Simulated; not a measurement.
## WO2 (P4_2/mnm)

The calculation used DFT PBE, scalar-relativistic, plane waves, PAW.

Plane waves to 420 eV, a k mesh through Γ of 8×8×14 on the computed 6-atom cell and Gaussian smearing (0.10 eV); no spin polarisation.

The structure is relaxed at this level of theory with its symmetry kept. Whether it is the stable form of this composition wasn't checked.

```
W O
1.0
     4.99667    0.00000    0.00000
     0.00000    4.99667    0.00000
     0.00000    0.00000    2.70000
W O
2 4
Direct
  0.00000 0.00000 0.00000
  0.50000 0.50000 0.50000
  0.28045 0.28045 0.00000
  0.21955 0.78045 0.50000
  0.71955 0.71955 0.00000
  0.78045 0.21955 0.50000
```

Problem. Formation energy from the elements' standard states (uncorrected)?

Solution. -1.850 eV/atom.

Problem. Density of states at the Fermi level?

Solution. 1.42 states/eV per cell.

Problem. Löwdin character within 0.5 eV of the Fermi level?

Solution. W 5d 78 %, O 2p 19 %.

Problem. Bader charges (e)?

Solution. W (2 in the cell) 2.27, O (4 in the cell) -1.13.

Spin-orbit coupling is left out, which matters for the bands of heavy elements. Spin polarisation was left out, and a magnetic state may lie lower.

Run times: 3 timed runs behind this took 3.5 s to 2.1 min of wall time each, on one thread of Arm Neoverse V1 (where recorded). Of these: PBE single point, 2.1 min. Launch command of the longest: `dft run input.yaml --threads 1 --pin off --max-ram 2560MiB --backend cpu --events-out ev --progress --plain --runs-dir out`. Some hosts were shared with other jobs. The program was a development build.
